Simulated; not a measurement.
The system is TiO.

```
CELL_PARAMETERS angstrom
3.03100 0.00000 0.00000
-1.51550 2.62492 0.00000
0.00000 0.00000 3.23770
ATOMIC_POSITIONS crystal
Ti 0.66667 0.33333 0.00000
O 0.00000 0.00000 0.50000
```

Base run:

- Program: an electronic-structure code
- Functional: PBE0
- Potentials or basis: built-in PAW
- Cutoff: 420 eV (not typed: the program's choice for these potentials)
- k mesh: 8 × 8 × 6
- Occupations: fermi-dirac, width 0.05 eV
- Spin: no spin polarisation

Its results: band gap on the k mesh 1.10 eV, direct; pressure -42.1 GPa.

The run is repeated on the same cell with these changes: functional from PBE0 to HSE06. What comes out?

Band gap on the k mesh 0.50 eV, direct; pressure -41.9 GPa.

Caveats: the pressure on the cell as given is tens of GPa; the PAW data sets come from PBE, with cores solved anew for the run's functional, which leaves a small shift of forces and pressure; the thresholds are loose for stress.

Wall time of the runs with 2 atoms in the input: PBE0 single point, 33 s; HSE06 band structure, 46 s. They ran on one NVIDIA H100 GPU, with 2 threads of AMD EPYC 7R13 (Zen 3). This isn't a like-for-like benchmark. The hosts were shared, so the times are rough. The program was a development build.
